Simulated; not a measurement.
# AlIr: the effect of functional

Crystal: AlIr.

```
CELL_PARAMETERS angstrom
2.93342 0.00000 0.00000
0.00000 2.93342 0.00000
0.00000 0.00000 2.93342
ATOMIC_POSITIONS crystal
Ir 0.50000 0.50000 0.50000
Al 0.00000 0.00000 0.00000
```

The cell comes from a database or a generator and needn't be the stable form of this composition.

The cell isn't the ideal one: volume scaled by 0.94.

Alike in all runs:

```yaml
Program: an electronic-structure code
Task: single point
Potentials_or_basis: all-electron LAPW, scalar-relativistic
Basis_error_allowed: 0.001 eV/atom
k_mesh: 9 × 9 × 9
Occupations: fermi-dirac, width 0.05 eV
Spin: no spin polarisation
```

| functional | cutoff | pressure (GPa) |
| --- | --- | --- |
| LDA | 261 eV (chosen from the basis error) | 10.0 |
| PBEsol | 260 eV (chosen from the basis error) | 15.6 |
| r2SCAN | 260 eV (chosen from the basis error) | ? |

Question: What does the run with functional r2SCAN give?

Answer: Pressure 17.2 GPa.

Runs at the PBE level aren't shown here.

Wall time of the runs with 2 atoms in the input: LDA single point, 8 s; PBEsol single point, 11 s; r2SCAN single point, 13 s. They ran on one thread of Intel Xeon at 2.7 GHz. This isn't a like-for-like benchmark. The hosts were shared with other jobs. The program was a development build.
